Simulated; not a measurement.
Runs of the program on Li2Se. Symmetry: Fm-3m, No. 225, cubic system. Conventional cell: a = 6.005 Å, b = 6.005 Å, c = 6.005 Å, α = 90.00°, β = 90.00°, γ = 90.00°. Se (site symmetry m-3m) has 8 Li at 2.60 Å as nearest neighbours. Li (site symmetry -43m) has 4 Se at 2.60 Å as nearest neighbours.

```csv
potentials or basis,spin,k mesh,cutoff (eV),basis error allowed,gap on the mesh (eV),pressure (GPa)
"all-electron LAPW, scalar-relativistic",off,6 × 6 × 6,151,0.002 eV/atom,2.84,-1.0
all-electron PAW datasets made for the crystal,off,8 × 8 × 8,160,-,2.84,-1.0
"all-electron LAPW, inner shells corrected to Dirac's equation",off,8 × 8 × 8,151,0.002 eV/atom,2.84,-1.0
"all-electron LAPW, scalar-relativistic",off,8 × 8 × 8,151,0.002 eV/atom,2.84,-1.0
"all-electron LAPW, relativistic spinors","SOC, no magnetisation",6 × 6 × 6,151,0.002 eV/atom,2.71,-1.0
"all-electron LAPW, non-relativistic",off,8 × 8 × 8,150,0.002 eV/atom,(a),-0.9
```

Alike in all rows: task band structure; level PBEsol; cell as given; smearing fermi-dirac 0.05 eV.

Problem. Fill in the values left out.

Solution. (a) 2.90.

Caveats: relativity is left out, which matters for the heavier elements (some runs).

A k mesh can miss the band edges, and rows without SOC leave out spin-orbit coupling on Se.

The runs don't all hold the same shells in valence.

Wall times with 3 atoms in the input: PBEsol band structure (5 runs), 1.2 to 3.5 s each; PBEsol band structure with spin-orbit coupling, 6.1 s. They ran on 2 threads of Intel Xeon 6975P-C (Granite Rapids). The times give a sense of scale, and aren't a controlled comparison. The hosts were shared, so the times are rough. The program was a development build.
